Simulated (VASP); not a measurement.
# TaP (I4_1md) in VASP: further runs, part 2 of 2

VASP 6.6.1.

## 3. Band structure, LDA

Input file INCAR:

```
SYSTEM = TaP
PREC = Accurate
ENCUT = 520
EDIFF = 1E-6
ISMEAR = 1
SIGMA = 0.1
LREAL = .False.
LASPH = .True.
NELM = 80
ALGO = Fast
ISIF = 2
LWAVE = .False.
LCHARG = .False.
LMAXMIX = 4
GGA = CA
KPAR = 4
```

Input file KPOINTS:

```
regular mesh
0
Gamma
  16 16 16
  0 0 0
```

Input file POSCAR:

```
TaP                                     
1.0
   -1.6558481591      1.6558481591      5.6390150076
    1.6558481591     -1.6558481591      5.6390150076
    1.6558481591      1.6558481591     -5.6390150076
  Ta              P             
     2     2
Direct
     0.7493394396756050    0.2493394396756051    0.5000000000000000
     0.9993394396756050    0.9993394396756050    0.0000000000000000
     0.1666625503243930    0.6666625503243930    0.5000000000000000
     0.4166625503243930    0.4166625503243930    0.0000000000000000
```

KPOINTS_OPT is that of step 2.

Potentials or basis: VASP PAW LDA potentials, release 64 (Ta_pv, P).

Run with:

```sh
cat potpaw_LDA.64/Ta_pv/POTCAR potpaw_LDA.64/P/POTCAR > POTCAR
mpirun -np 4 vasp_std > vasp.out
```

It took 7.3 min on 4 MPI ranks of Intel Xeon Platinum 8259CL at 2.50GHz (Skylake/Cascade Lake), shared host; peak memory 0.74 GiB.

Results (log left out):

- Free energy: -41.8699 eV
- Pressure: -3.5 GPa
- Largest force: 0.006 eV/Å
- Band gap along the path: none (metal or under the smearing width)

Forces in eV/Å, atoms in the order of the input:
```
Ta   0.000  0.000  0.006
Ta   0.000  0.000  0.006
P    0.000  0.000 -0.006
P    0.000  0.000 -0.006
```

Stress tensor (GPa, compression positive):
```
-3.66  0.00  0.00
 0.00 -3.66  0.00
 0.00  0.00 -3.17
```

Levels at the corners of the path, in eV from the Fermi level:
| point | band 13 | band 14 | band 15 | band 16 | band 17 | band 18 | band 19 | band 20 |
| --- | --- | --- | --- | --- | --- | --- | --- | --- |
| Γ | -2.50 | -1.97 | -1.58 | -1.58 | 1.03 | 2.02 | 2.69 | 3.38 |
| X | -3.18 | -3.18 | -0.93 | -0.93 | 3.53 | 3.53 | 3.71 | 3.72 |
| X | -3.18 | -3.18 | -0.93 | -0.93 | 3.53 | 3.53 | 3.72 | 3.72 |
| Y | -3.16 | -3.16 | -0.96 | -0.96 | 3.28 | 3.28 | 3.63 | 3.63 |
| Y | -3.16 | -3.16 | -0.96 | -0.96 | 3.28 | 3.28 | 3.63 | 3.63 |
| S | -2.53 | -2.52 | -1.80 | -0.16 | 0.14 | 2.00 | 2.60 | 3.05 |
| S | -2.53 | -2.52 | -1.80 | -0.16 | 0.14 | 2.00 | 2.60 | 3.05 |
| Γ | -2.50 | -1.97 | -1.58 | -1.58 | 1.03 | 2.02 | 2.69 | 3.39 |
| Γ | -2.50 | -1.97 | -1.58 | -1.58 | 1.03 | 2.02 | 2.69 | 3.39 |
| Z | -3.00 | -3.00 | -0.81 | -0.81 | 1.48 | 1.48 | 2.87 | 2.87 |
| Z | -3.00 | -3.00 | -0.81 | -0.81 | 1.48 | 1.48 | 2.87 | 2.87 |
| S1 | -2.53 | -2.52 | -1.80 | -0.16 | 0.14 | 2.00 | 2.60 | 3.05 |
| S1 | -2.53 | -2.52 | -1.80 | -0.16 | 0.14 | 2.00 | 2.60 | 3.05 |
| N | -2.56 | -2.29 | -1.73 | -0.20 | 0.12 | 1.55 | 2.66 | 3.08 |
| N | -2.56 | -2.29 | -1.73 | -0.20 | 0.12 | 1.55 | 2.66 | 3.08 |
| P | -3.22 | -3.22 | -0.92 | -0.92 | 3.54 | 3.54 | 3.72 | 3.72 |
| P | -3.22 | -3.22 | -0.92 | -0.92 | 3.54 | 3.54 | 3.72 | 3.72 |
| Y1 | -3.16 | -3.16 | -0.96 | -0.96 | 3.28 | 3.28 | 3.63 | 3.63 |
| Y1 | -3.16 | -3.16 | -0.96 | -0.96 | 3.28 | 3.28 | 3.63 | 3.63 |
| Z | -3.00 | -3.00 | -0.81 | -0.81 | 1.48 | 1.48 | 2.87 | 2.87 |
| X | -3.18 | -3.18 | -0.93 | -0.93 | 3.53 | 3.53 | 3.71 | 3.72 |
| P | -3.22 | -3.22 | -0.92 | -0.92 | 3.54 | 3.54 | 3.72 | 3.72 |

Caveat: spin-orbit coupling is left out, which moves the levels of the heavy elements.

## 4. Band structure, PBE, spin-orbit coupling, no magnetisation

Edit INCAR of step 3 so:

```diff
@@ -13,4 +13,8 @@
 LCHARG = .False.
+MAGMOM = 0 0 0 0 0 0 0 0 0 0 0 0
+LORBIT = 11
+LSORBIT = .True.
+GGA_COMPAT = .False.
 LMAXMIX = 4
-GGA = CA
+GGA = PE
 KPAR = 4
```

KPOINTS is that of step 3.

POSCAR is that of step 3.

KPOINTS_OPT is that of step 3.

Potentials or basis: VASP PAW PBE potentials, release 64 (Ta_pv, P).

Run with:

```sh
cat potpaw_PBE.64/Ta_pv/POTCAR potpaw_PBE.64/P/POTCAR > POTCAR
mpirun -np 4 vasp_ncl > vasp.out
```

Wall time 1.6 h (4 MPI ranks of Intel Xeon Platinum 8259CL at 2.50GHz (Skylake/Cascade Lake), shared host); peak memory 3.6 GiB.

It converged, with:

```yaml
Free_energy: -39.5512 eV
Pressure: 6.0 GPa
Valence_electrons_inside_the_program's_atomic_spheres: Ta 8.94; P 2.59
```

Forces on the atoms (eV/Å):
```
Ta   0.000  0.000  0.003
Ta   0.000  0.000  0.003
P    0.000  0.000 -0.003
P    0.000  0.000 -0.003
```

Stress tensor (GPa, compression positive):
```
6.01 0.00 0.00
0.00 6.01 0.00
0.00 0.00 5.91
```

## 5. Density of states, PBE

POSCAR is that of step 4.

Input file INCAR.step1:

```
SYSTEM = TaP
PREC = Accurate
ENCUT = 520
EDIFF = 1E-6
ISMEAR = 1
SIGMA = 0.1
LREAL = .False.
LASPH = .True.
NELM = 80
ALGO = Fast
ISIF = 2
LWAVE = .False.
LCHARG = .True.
LMAXMIX = 4
GGA = PE
KPAR = 4
```

Input file KPOINTS.step1:

```
regular mesh
0
Gamma
  16 16 16
  0 0 0
```

Input file INCAR.step2:

```
SYSTEM = TaP
PREC = Accurate
ENCUT = 520
EDIFF = 1E-6
ISMEAR = -5
SIGMA = 0.1
LREAL = .False.
LASPH = .True.
NELM = 80
ALGO = Fast
ISIF = 2
LWAVE = .False.
LCHARG = .False.
LMAXMIX = 4
GGA = PE
LORBIT = 11
KPAR = 4
NEDOS = 1001
ICHARG = 11
```

Input file KPOINTS.step2:

```
regular mesh
0
Gamma
  24 24 24
  0 0 0
```

Run with:

```sh
cat potpaw_PBE.64/Ta_pv/POTCAR potpaw_PBE.64/P/POTCAR > POTCAR
cp INCAR.step1 INCAR
cp KPOINTS.step1 KPOINTS
mpirun -np 4 vasp_std > vasp.out
cp INCAR.step2 INCAR
cp KPOINTS.step2 KPOINTS
mpirun -np 4 vasp_std > vasp.out
```

Wall time 16 min (4 MPI ranks of Intel Xeon Platinum 8259CL at 2.50GHz (Skylake/Cascade Lake), shared host); peak memory 1.3 GiB.

The run converged. Its results:

```yaml
Valence_electrons_inside_the_program's_atomic_spheres: Ta 8.93; P 2.59
```

Levels at points of the mesh, in eV from the Fermi level:
| k point | band 14 | band 15 | band 16 | band 17 | band 18 | band 19 |
| --- | --- | --- | --- | --- | --- | --- |
| (0.00, 0.00, 0.00) | -1.98 | -1.64 | -1.64 | 1.04 | 2.04 | 2.68 |
| (0.50, 0.00, 0.00) | -2.38 | -1.75 | -0.24 | 0.12 | 1.55 | 2.65 |
| (0.50, 0.50, 0.00) | -3.27 | -1.02 | -1.02 | 3.54 | 3.55 | 3.73 |
| (0.50, 0.50, 0.50) | -3.05 | -0.91 | -0.91 | 1.49 | 1.50 | 2.89 |

States per cell in windows of 0.5 eV (zero at the Fermi level; states under -8 eV left out):
| from (eV) | total | Ta1_d | Ta2_d | P3_p | P4_p | Ta1_p | Ta2_p |
| --- | --- | --- | --- | --- | --- | --- | --- |
| -8.0 | 0.00 | 0.00 | 0.00 | 0.00 | 0.00 | 0.00 | 0.00 |
| -7.5 | 0.23 | 0.01 | 0.01 | 0.02 | 0.02 | 0.00 | 0.00 |
| -7.0 | 0.62 | 0.04 | 0.04 | 0.07 | 0.07 | 0.01 | 0.01 |
| -6.5 | 1.15 | 0.09 | 0.09 | 0.13 | 0.13 | 0.02 | 0.02 |
| -6.0 | 1.17 | 0.11 | 0.11 | 0.13 | 0.13 | 0.02 | 0.02 |
| -5.5 | 0.60 | 0.05 | 0.05 | 0.07 | 0.07 | 0.01 | 0.01 |
| -5.0 | 1.06 | 0.10 | 0.10 | 0.13 | 0.13 | 0.02 | 0.02 |
| -4.5 | 1.32 | 0.14 | 0.14 | 0.16 | 0.16 | 0.03 | 0.03 |
| -4.0 | 1.41 | 0.18 | 0.18 | 0.17 | 0.17 | 0.03 | 0.03 |
| -3.5 | 1.78 | 0.24 | 0.24 | 0.23 | 0.23 | 0.03 | 0.03 |
| -3.0 | 1.85 | 0.29 | 0.29 | 0.23 | 0.23 | 0.03 | 0.03 |
| -2.5 | 0.85 | 0.15 | 0.15 | 0.09 | 0.09 | 0.01 | 0.01 |
| -2.0 | 0.90 | 0.20 | 0.20 | 0.04 | 0.04 | 0.01 | 0.01 |
| -1.5 | 1.61 | 0.36 | 0.36 | 0.05 | 0.05 | 0.03 | 0.03 |
| -1.0 | 1.40 | 0.33 | 0.33 | 0.04 | 0.04 | 0.02 | 0.02 |
| -0.5 | 0.27 | 0.07 | 0.07 | 0.01 | 0.01 | 0.00 | 0.00 |
| 0.0 | 0.51 | 0.16 | 0.16 | 0.01 | 0.01 | 0.00 | 0.00 |
| 0.5 | 0.67 | 0.20 | 0.20 | 0.02 | 0.02 | 0.00 | 0.00 |
| 1.0 | 0.90 | 0.28 | 0.28 | 0.02 | 0.02 | 0.00 | 0.00 |
| 1.5 | 1.09 | 0.34 | 0.34 | 0.03 | 0.03 | 0.01 | 0.01 |
| 2.0 | 1.18 | 0.35 | 0.35 | 0.04 | 0.04 | 0.01 | 0.01 |
| 2.5 | 1.53 | 0.42 | 0.42 | 0.05 | 0.05 | 0.01 | 0.01 |
| 3.0 | 1.40 | 0.41 | 0.41 | 0.04 | 0.04 | 0.01 | 0.01 |
| 3.5 | 0.63 | 0.20 | 0.20 | 0.01 | 0.01 | 0.01 | 0.01 |
| 4.0 | 0.10 | 0.03 | 0.03 | 0.00 | 0.00 | 0.00 | 0.00 |
| 4.5 | 0.00 | 0.00 | 0.00 | 0.00 | 0.00 | 0.00 | 0.00 |
| 5.0 | 0.00 | 0.00 | 0.00 | 0.00 | 0.00 | 0.00 | 0.00 |
| 5.5 | 0.00 | 0.00 | 0.00 | 0.00 | 0.00 | 0.00 | 0.00 |

Caveat: tetrahedron occupations give inexact forces and stress in metals.

## 6. The runs side by side

```csv
task,level,potentials or basis,spin,k mesh for the DOS,occupations for the DOS,pressure (GPa),largest force (eV/Å)
band structure,PBE,"VASP PAW PBE potentials, release 64 (Ta_pv, P)",off,-,-,5.9,0.01
band structure,LDA,"VASP PAW LDA potentials, release 64 (Ta_pv, P)",off,-,-,-3.5,0.01
band structure,PBE,"VASP PAW PBE potentials, release 64 (Ta_pv, P)","SOC, no magnetisation",-,-,6.0,-
density of states,PBE,"VASP PAW PBE potentials, release 64 (Ta_pv, P)",off,24 × 24 × 24,tetrahedron,-,-
```

Alike in all rows: cell as given; k mesh 16 × 16 × 16; cutoff (eV) 520; smearing methfessel-paxton 0.1 eV.

Caveats: spin-orbit coupling is left out, which moves the levels of the heavy elements (some runs); tetrahedron occupations give inexact forces and stress in metals (some runs).

Total energies depend on the potentials used, so only differences within one code and one set of settings carry meaning.
